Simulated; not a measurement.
## CrPbO$_{3}$: which magnetic state is lowest?

Method: DFT PBE+U, scalar-relativistic, plane waves, PAW.

```
Cr Pb O
1.0
     3.91706    0.00000    0.00000
     0.00000    3.91706    0.00000
     0.00000    0.00000    3.91706
Cr Pb O
1 1 3
Direct
  0.00000 0.00000 0.00000
  0.50000 0.50000 0.50000
  0.00000 0.00000 0.50000
  0.00000 0.50000 0.00000
  0.50000 0.00000 0.00000
```

```json
{"plane-wave cutoff": "420 eV", "Γ-centred k-mesh": "10×10×10", "occupation rule": "Gaussian smearing, 0.05 eV", "U_eff on Löwdin-orthogonalised atomic d orbitals": "Cr 6 eV", "list of starting moments (μB, in atom order)": "3 0 0 0 0", "check for lower electronic states after the SCF": "on"}
```

All runs keep this geometry, which isn't relaxed for the lowest state (largest force there 0.000 eV/Å, pressure 2.1 GPa) and needn't be a stable compound; relaxing each order can shift differences of a few meV. A propagation vector, in units of the reciprocal vectors, doubles the cell, which takes an equally dense mesh. Site moments are spin moments in atom-centred spheres that scale with the neighbour distance. The states are those that the runs reached from these starts; a lower one can exist.

Task: Starts tried: ferromagnetic; antiferromagnetic, doubled cell, propagation vector (0, 1/2, 1/2). Which state comes out lowest, and what are the moments?

Result: The lowest state is ferromagnetic, reached from the start “ferromagnetic”, with site moments (μB) Cr +2.33, Pb -0.06, O -0.24 (×3).

```csv
start,ends,energy above lowest (meV/atom),site moments (μB),gap on mesh (eV),P (GPa)
ferromagnetic,ferromagnetic,0.00,"Cr +2.33, Pb -0.06, O -0.24 (×3)",metal,2.1
"antiferromagnetic, doubled cell, propagation vector (0, 1/2, 1/2)",antiferromagnetic,15.4,"Cr +2.34, O -0.25, Cr -2.34, O +0.25",metal,0.8
```

Symmetry holds off the tilts and polar distortions that many cubic perovskites undergo.

Cost: 2 runs of about 4.3 core-minutes in all, on Arm Neoverse V2 (shared hosts).